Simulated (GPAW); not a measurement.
# PbO2 (Fm-3m) in GPAW: further runs

The runs below take PbO2 through single point, electron localisation function, with PBE, PBEsol.

All numbers are computed with GPAW 26.7.0; they aren't measurements. Logs are shortened: lines on timing, memory, paths and dates and some standing lists are left out, and cuts for length are marked. The log counts tension as positive stress, the text compression.

## Step 1: Starting point

Symmetry: Fm-3m, No. 225, cubic system. The conventional cell has a = 5.404 Å, b = 5.404 Å, c = 5.404 Å, α = 90.00°, β = 90.00°, γ = 90.00°. Around Pb (site symmetry m-3m) lie 8 O at 2.34 Å. O (site symmetry -43m) is surrounded by 4 Pb at 2.34 Å.

The cell comes from a database or a generator and needn't be the stable form of this composition.

## Step 2: Single point, PBE

The input, run.py:

```python
from ase.dft.bandgap import bandgap
from ase.io import read, write
from ase.units import GPa
from gpaw import GPAW, PW

atoms = read('POSCAR')

calc = GPAW(mode=PW(600),
            xc='PBE',
            kpts={'size': (7, 7, 7), 'gamma': True},
            occupations={'name': 'fermi-dirac', 'width': 0.05},
            nbands=24,
            convergence={'density': 1e-05, 'energy': 1e-05},
            maxiter=80,
            txt='gpaw.txt')
atoms.calc = calc
energy = atoms.get_potential_energy()
forces = atoms.get_forces()
stress = atoms.get_stress()
calc.write('gs.gpw')
write('result.traj', atoms)
print(f'Energy: {energy:.6f} eV')
print('Forces (eV/A):')
print(forces.round(4))
print('Stress (GPa):', (stress / GPa).round(3))
print('Fermi level:', round(calc.get_fermi_level(), 4), 'eV')
print(f'Gap: {bandgap(calc)[0]:.4f} eV, direct: {bandgap(calc, direct=True)[0]:.4f} eV')
```

The input, POSCAR:

```
PbO2
1.0
    0.0000000000      2.7019920000      2.7019920000
    2.7019920000      0.0000000000      2.7019920000
    2.7019920000      2.7019920000      0.0000000000
Pb O
1 2
Direct
    0.0000000000      0.0000000000      0.0000000000
    0.7500000000      0.7500000000      0.7500000000
    0.2500000000      0.2500000000      0.2500000000
```

Potentials or basis: GPAW PAW data sets (gpaw-data 1.2.1), pw.

Command:

```bash
$ OMP_NUM_THREADS=1 python run.py
```

gpaw.txt:

```text
__  _  _
 | _ |_)|_||  |
 |__||  | ||/\| - 26.7.0

Input parameters:
  mode=PW(ecut=600.0),
  convergence={'density': 1e-05, 'energy': 1e-05},
  kpts=MonkhorstPack(size=(7, 7, 7), gamma=True),
  maxiter=80,
  nbands=24,
  occupations=Occupations(name='fermi-dirac', width=0.05),
  xc=XC(name='PBE')

Diagonalizing LCAO Hamiltonian
Converting LCAO to pw mode

                    O

           O

       Pb

Atoms  # Å, Bohr magnetons
|   | symbol |        x |        y |        z |    initial magnetic moments |
|---|--------|----------|----------|----------|-----------------------------|
| 0 |     Pb | 0.000000 | 0.000000 | 0.000000 | ( 0.0000,  0.0000,  0.0000) |
| 1 |      O | 4.052988 | 4.052988 | 4.052988 | ( 0.0000,  0.0000,  0.0000) |
| 2 |      O | 1.350996 | 1.350996 | 1.350996 | ( 0.0000,  0.0000,  0.0000) |

Unit cell  # Å
| periodic |        x |        y |        z |  lengths |    angles |
|----------|----------|----------|----------|----------|-----------|
|      yes | 0.000000 | 2.701992 | 2.701992 | 3.821194 | 60.000000 |
|      yes | 2.701992 | 0.000000 | 2.701992 | 3.821194 | 60.000000 |
|      yes | 2.701992 | 2.701992 | 0.000000 | 3.821194 | 60.000000 |

Number of symmetries: 48
Symmetry operations  # r_c * U_cc + t_c -> r_c
|    | kind |            matrix            |
|----|------|------------------------------|
|  0 |  σ   |  1, 0, 0,  1, 0,-1,  1,-1, 0 |
|  1 |  C2  |  1, 0, 0,  1,-1, 0,  1, 0,-1 |
|  2 |  E   |  1, 0, 0,  0, 1, 0,  0, 0, 1 |
|  3 |  σ   |  1, 0, 0,  0, 0, 1,  0, 1, 0 |
|  4 |  C4  |  1, 0,-1,  1, 0, 0,  1,-1, 0 |
|  5 |  S6  |  1, 0,-1,  1,-1, 0,  1, 0, 0 |
|  6 |  σ   |  1, 0,-1,  0, 1,-1,  0, 0,-1 |
|  7 |  C3  |  1, 0,-1,  0, 0,-1,  0, 1,-1 |
|  8 |  S6  |  1,-1, 0,  1, 0, 0,  1, 0,-1 |
|  9 |  C4  |  1,-1, 0,  1, 0,-1,  1, 0, 0 |
| 10 |  C3  |  1,-1, 0,  0,-1, 1,  0,-1, 0 |
| 11 |  σ   |  1,-1, 0,  0,-1, 0,  0,-1, 1 |
| 12 |  σ   |  0, 1, 0,  1, 0, 0,  0, 0, 1 |
| 13 |  C4  |  0, 1, 0,  0, 1,-1, -1, 1, 0 |
| 14 |  C3  |  0, 1, 0,  0, 0, 1,  1, 0, 0 |
| 15 |  S6  |  0, 1, 0, -1, 1, 0,  0, 1,-1 |
| 16 |  C2  |  0, 1,-1,  1, 0,-1,  0, 0,-1 |
| 17 |  σ   |  0, 1,-1,  0, 1, 0, -1, 1, 0 |
| 18 |  S4  |  0, 1,-1,  0, 0,-1,  1, 0,-1 |
| 19 |  C4  |  0, 1,-1, -1, 1, 0,  0, 1, 0 |
| 20 |  C3  |  0, 0, 1,  1, 0, 0,  0, 1, 0 |
| 21 |  σ   |  0, 0, 1,  0, 1, 0,  1, 0, 0 |
| 22 |  S6  |  0, 0, 1,  0,-1, 1, -1, 0, 1 |
| 23 |  C4  |  0, 0, 1, -1, 0, 1,  0,-1, 1 |
| 24 |  S4  |  0, 0,-1,  1, 0,-1,  0, 1,-1 |
| 25 |  C3  |  0, 0,-1,  0, 1,-1,  1, 0,-1 |
| 26 |  C2  |  0, 0,-1,  0,-1, 0, -1, 0, 0 |
| 27 |  S6  |  0, 0,-1, -1, 0, 0,  0,-1, 0 |
| 28 |  S4  |  0,-1, 1,  1,-1, 0,  0,-1, 0 |
| 29 |  C4  |  0,-1, 1,  0, 0, 1, -1, 0, 1 |
| 30 |  C2  |  0,-1, 1,  0,-1, 0,  1,-1, 0 |
| 31 |  σ   |  0,-1, 1, -1, 0, 1,  0, 0, 1 |
| 32 |  C3  |  0,-1, 0,  1,-1, 0,  0,-1, 1 |
| 33 |  S6  |  0,-1, 0,  0, 0,-1, -1, 0, 0 |
| 34 |  S4  |  0,-1, 0,  0,-1, 1,  1,-1, 0 |
| 35 |  C2  |  0,-1, 0, -1, 0, 0,  0, 0,-1 |
| 36 |  C2  | -1, 1, 0,  0, 1, 0,  0, 1,-1 |
| 37 |  S6  | -1, 1, 0,  0, 1,-1,  0, 1, 0 |
| 38 |  S4  | -1, 1, 0, -1, 0, 1, -1, 0, 0 |
| 39 |  C3  | -1, 1, 0, -1, 0, 0, -1, 0, 1 |
| 40 |  S6  | -1, 0, 1,  0, 0, 1,  0,-1, 1 |
| 41 |  C2  | -1, 0, 1,  0,-1, 1,  0, 0, 1 |
| 42 |  C3  | -1, 0, 1, -1, 1, 0, -1, 0, 0 |
| 43 |  S4  | -1, 0, 1, -1, 0, 0, -1, 1, 0 |
| 44 |  C2  | -1, 0, 0,  0, 0,-1,  0,-1, 0 |
| 45 |  i   | -1, 0, 0,  0,-1, 0,  0, 0,-1 |
| 46 |  σ   | -1, 0, 0, -1, 1, 0, -1, 0, 1 |
| 47 |  C2  | -1, 0, 0, -1, 0, 1, -1, 1, 0 |

BZ-sampling:
  Number of BZ points: 343
  Number of IBZ points: 20

  Monkhorst-Pack size: [7, 7, 7]
  Monkhorst-Pack shift: [0, 0, 0]

K-points  # in reciprocal-cell coordinates
|     |                                coordinates |     weight |
|-----|--------------------------------------------|------------|
|   0 | (  0.00000000,   0.00000000,   0.00000000) | 0.00291545 |
|   1 | (  0.14285714,   0.14285714,   0.00000000) | 0.01749271 |
|   2 | (  0.14285714,   0.14285714,   0.14285714) | 0.02332362 |
|   3 | (  0.28571429,   0.14285714,   0.14285714) | 0.03498542 |
|   4 | (  0.28571429,   0.28571429,   0.00000000) | 0.01749271 |
|   5 | (  0.28571429,   0.28571429,   0.14285714) | 0.06997085 |
|   6 | (  0.28571429,   0.28571429,   0.28571429) | 0.02332362 |
|   7 | (  0.42857143,  -0.28571429,  -0.28571429) | 0.03498542 |
|   8 | (  0.42857143,   0.28571429,  -0.42857143) | 0.13994169 |
|   9 | (  0.42857143,   0.28571429,  -0.28571429) | 0.06997085 |
| ... |                                            |            |
|  19 | (  0.42857143,   0.42857143,   0.42857143) | 0.02332362 |

Plane wave coefficients: 1363
Cutoff: 600.0 eV

Spin-components: 1 (collinear spins)
Bands:           24
Projectors:      16
Spin-degeneracy: 2
Datatype:        complex128

Density:
  Valence electrons: 26.0
  Components: 1
  Grid points: [24 24 24]
  Charge: 0.0  # |e|

Potential:
  Grid points: [24 24 24]

species:
  Pb:
    name:    Lead
    Z:       82.0
    valence: 14
    core:    68
    charge:  0.0  # [|e|]
    compensation charges:
      type: gauss
      rc: 0.38  # [Å]
      lmax: 2
    cutoffs:
      filter: 2.36  # [Å]
      core: 2.43  # [Å]
    projectors
    | kind |    occ | energy [eV] | rcut [Å] |
    |------|--------|-------------|----------|
    |   6s |  2.000 |     -11.969 |    1.259 |
    |   6p |  2.000 |      -3.506 |    1.275 |
    |   5d | 10.000 |     -21.211 |    1.217 |
    |    s |        |      15.243 |    1.259 |
    |    p |        |      23.705 |    1.275 |
    |    d |        |       6.001 |    1.217 |

    Using partial waves for Pb as LCAO basis

  O:
    name:    Oxygen
    Z:       8.0
    valence: 6
    core:    2
    charge:  0.0  # [|e|]
    compensation charges:
      type: gauss
      rc: 0.21  # [Å]
      lmax: 2
    cutoffs:
      filter: 1.17  # [Å]
      core: 0.83  # [Å]
    projectors
    | kind |    occ | energy [eV] | rcut [Å] |
    |------|--------|-------------|----------|
    |   2s |  2.000 |     -23.961 |    0.688 |
    |   2p |  4.000 |      -9.029 |    0.598 |
    |    s |        |       3.251 |    0.688 |
    |    p |        |      18.182 |    0.598 |
    |    d |        |       0.000 |    0.619 |

    Using partial waves for O as LCAO basis

Reference energy: -571356.167966  # eV

eigensolver:
  PPCG
  Converge bands: occupied
  niter=2

density mixing:
  MSR1-Mixer
  Pratt-step length: 0.05
  Maximum mixing coefficient: 0.75
  Old densities: 10
  SVD Regularization: 0.005
  Good broyden scale: 1.0
  Trust region scale: 1.0
  Backstep threshold: 4.0
  History deletion threshold: 6.0
  Fourier metric: weight=20.0, sigma=0.015

occupation numbers:
  Fermi-Dirac:
    width: 0.0500  # eV

poisson solver:
  ecut: 4800.0  # eV

xc functional:
  name: PBE with 2 nearest neighbor stencil

convergence criteria:
- Maximum integral of absolute [dens]ity change: 1e-05 electrons / valence electron
- Maximum [total energy] change in last 3 cyles: 1e-05 eV / valence electron
- Maximum integral of absolute [eigenst]ate change: 4e-08 eV^2 / valence electron
maximum number of iterations: 80

SCF iterations
|iter     | |      energy | eigst |  dens |
|---------|-|-------------|-------|-------|
|iter:   1| |  -18.752400 | +0.03 |       |
|iter:   2| |  -18.014739 | -1.77 | -0.89 |
|iter:   3| |  -16.219544 | -0.90 | -0.95 |
|iter:   4| |  -16.216151 | -3.17 | -1.53 |
|iter:   5| |  -16.219889 | -3.35 | -1.81 |
|iter:   6| |  -16.220138 | -4.84 | -2.95 |
|iter:   7| |  -16.220211 | -5.46 | -3.33 |
|iter:   8| |  -16.220213c| -7.11 | -4.28 |
|iter:   9| |  -16.220213c| -8.30c| -4.88 |
|iter:  10| |  -16.220213c| -8.33c| -5.38c|

Converged in 10 steps
Energy contributions relative to reference atoms: (reference = -571356.167966)

Energy contributions:
  Kinetic:          26.014059
  Coulomb:         -23.290783
  Zero:              0.043383
  External:          0.000000
  Xc:              -18.984440
  Entropy:          -0.004862
  Spinorbit:         0.000000
  ----------------------------
  Free energy:     -16.222644
  Extrapolated:    -16.220213

dipole moment: (-22.035421, -22.035421, -22.035421)  # |e|*Ang

Fermi level: 6.474
Eigenvalues  # (at kpt = [0.000, 0.000, 0.000])
| band index |      eig [eV] | occ [0-2] |
|------------|---------------|-----------|
|          0 |       -12.041 |     2.000 |
|        ... |               |           |
|          6 |        -9.023 |     2.000 |
|          7 |         3.793 |     2.000 |
|          8 |         4.467 |     2.000 |
|          9 |         4.467 |     2.000 |
|         10 |         4.467 |     2.000 |
|         11 |         5.227 |     2.000 |
|         12 |         5.227 |     2.000 |
|         13 |         5.227 |     2.000 |
|         14 |        13.399 |     0.000 |
|         15 |        13.399 |     0.000 |
|         16 |        13.399 |     0.000 |
|         17 |        18.258 |     0.000 |
|         18 |        21.998 |     0.000 |
|         19 |        21.998 |     0.000 |
|         20 |        26.667 |     0.000 |
|         21 |        26.667 |     0.000 |
|        ... |               |           |
|         23 |        28.199 |     0.000 |

No gap
No difference between direct/indirect transitions

Forces  # eV/Ang
|       x |        y |        z |
|---------|----------|----------|
| 0.00000 | -0.00000 |  0.00000 |  # Pb   0
| 0.00000 | -0.00000 |  0.00000 |  # O    1
| 0.00000 | -0.00000 | -0.00000 |  # O    2

Stress tensor  # eV/Ang^3
|        x |        y |        z |
|----------|----------|----------|
| 0.035855 | 0.000000 | 0.000000 |
| 0.000000 | 0.035855 | 0.000000 |
| 0.000000 | 0.000000 | 0.035855 |

# Writing to gs.gpw (mode='')
```

Run time: 14 s. Hardware: 1 thread of Arm Neoverse V2, shared host; peak memory 0.15 GiB.

What came out:

```
Free energy            : -16.2226 eV
Pressure               : -5.7 GPa
Band gap on the k mesh : none (metal or under the smearing width)
```

Caveat: the cutoff is short for stress and forces, so pressures can be off by a GPa or more.

## Step 3: Electron localisation function, PBEsol

The input, run.py:

```python
from ase.dft.bandgap import bandgap
from ase.io import read, write
from ase.units import Bohr, GPa
from gpaw import GPAW, PW, setup_paths
from gpaw.elf import elf_from_dft_calculation

setup_paths.insert(0, '.')

atoms = read('PbO2.cif')

calc = GPAW(mode=PW(440),
            xc='PBEsol',
            kpts={'size': (5, 5, 5), 'gamma': True},
            occupations={'name': 'fermi-dirac', 'width': 0.01},
            nbands=24,
            convergence={'density': 1e-05, 'energy': 1e-05},
            mixer={'backend': 'msr1', 'nmaxold': 20},
            maxiter=150,
            txt='gpaw.txt')
atoms.calc = calc
energy = atoms.get_potential_energy()
forces = atoms.get_forces()
stress = atoms.get_stress()
calc.write('gs.gpw')
write('result.traj', atoms)
print(f'Energy: {energy:.6f} eV')
print('Forces (eV/A):')
print(forces.round(4))
print('Stress (GPa):', (stress / GPa).round(3))
print('Fermi level:', round(calc.get_fermi_level(), 4), 'eV')
print(f'Gap: {bandgap(calc)[0]:.4f} eV, direct: {bandgap(calc, direct=True)[0]:.4f} eV')

# fields on the real-space grid
write('density.cube', atoms, data=calc.get_pseudo_density() * Bohr**3)
write('potential.cube', atoms, data=calc.get_electrostatic_potential())
write('elf.cube', atoms, data=elf_from_dft_calculation(calc).data)
```

The input, PbO2.cif:

```cif
data_PbO2
_cell_length_a 3.82119373
_cell_length_b 3.82119373
_cell_length_c 3.82119373
_cell_angle_alpha 60.00000000
_cell_angle_beta 60.00000000
_cell_angle_gamma 60.00000000
_space_group_name_H-M_alt 'P1'
_space_group_name_Hall 'P 1'
_space_group_IT_number 1
loop_
_space_group_symop_operation_xyz
'x,y,z'
loop_
_atom_site_label
_atom_site_type_symbol
_atom_site_symmetry_multiplicity
_atom_site_Wyckoff_symbol
_atom_site_fract_x
_atom_site_fract_y
_atom_site_fract_z
_atom_site_occupancy
Pb1 Pb 1 a 0.0000000000 0.0000000000 0.0000000000 1
O1 O 1 a 0.7500000000 0.7500000000 0.7500000000 1
O2 O 1 a 0.2500000000 0.2500000000 0.2500000000 1
```

Potentials or basis: PAW data sets generated in the run's folder for this functional, pw.

Command:

```bash
$ gpaw-setup -f PBEsol O Pb
$ OMP_NUM_THREADS=1 python run.py
```

It took 7.1 s on 1 thread of Arm Neoverse V2, shared host; peak memory 0.14 GiB.

The run converged, but some of its settings lie outside the range that counts as converged, so its numbers aren't taken as properties of the crystal.

Results:

```
Free energy            : -15.4876 eV
Pressure               : -42.8 GPa
Band gap on the k mesh : none (metal or under the smearing width)
```

Caveat: the k mesh is coarse (spacing up to 0.40 Å⁻¹), so the values aren't converged; the cutoff is short for stress and forces, so pressures can be off by a GPa or more; the pressure on the cell as given is tens of GPa.
